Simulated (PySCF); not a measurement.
SnS: atomic charges with PBE0 form with 15 % exact exchange

SnS:

```
CELL_PARAMETERS angstrom
0.00000 2.90000 2.90000
2.90000 0.00000 2.90000
2.90000 2.90000 0.00000
ATOMIC_POSITIONS crystal
Sn 0.50000 0.50000 0.50000
S 0.00000 0.00000 0.00000
```

Measurements of this composition are mostly on another form, of space group No. 62.

```
Program                                    : PySCF 2.14.0
Task                                       : atomic charges
Functional                                 : PBE0 form with 15 % exact exchange
Potentials or basis                        : DZVP-MOLOPT-HYB/GTH-HYB (UZH) (potentials made for PBE0)
k mesh                                     : 3 × 3 × 3
Occupations                                : fixed
Spin                                       : no spin polarisation
Symmetry                                   : no
Density cutoff                             : 55 Ha
Exponents discarded below (exp_to_discard) : 0.02 1/bohr^2
Potentials                                 : S GTH-HYB-q6, Sn GTH-HYB-q4
conv_tol                                   : 1e-07 Ha
max_cycle                                  : 60
exxdiv                                     : ewald
Coulomb method                             : Gaussian density fitting (GDF)
Grid for exchange and correlation          : uniform
Share of exact exchange                    : 0.15
Three-centre integrals                     : read from an earlier run's file
```

| Property | Result |
| --- | --- |
| Meta-löwdin charges | Sn +0.80; S -0.80 e |

Levels at points of the mesh, in eV from the Fermi level:
```csv
k point,band 3,band 4,band 5,band 6,band 7,band 8
"(0.00, 0.00, 0.00)",-2.22,-2.22,-2.22,6.40,6.40,6.40
```

Run time: 39 s on 4 threads of Arm Neoverse V1, on a shared host, peak memory 1 GiB.

Caveat: the k mesh is coarse (spacing up to 0.63 Å⁻¹), so the values aren't converged, least of all with exact exchange; on so small a mesh gaps with full-range exact exchange can be off by tenths of an eV to over 1 eV; this odd mesh misses L, where the gap lies, so gap, dielectric constants and Born charges aren't listed; population charges move with the basis; the basis of atomic orbitals isn't converged, which shifts pressures, moduli and gaps.
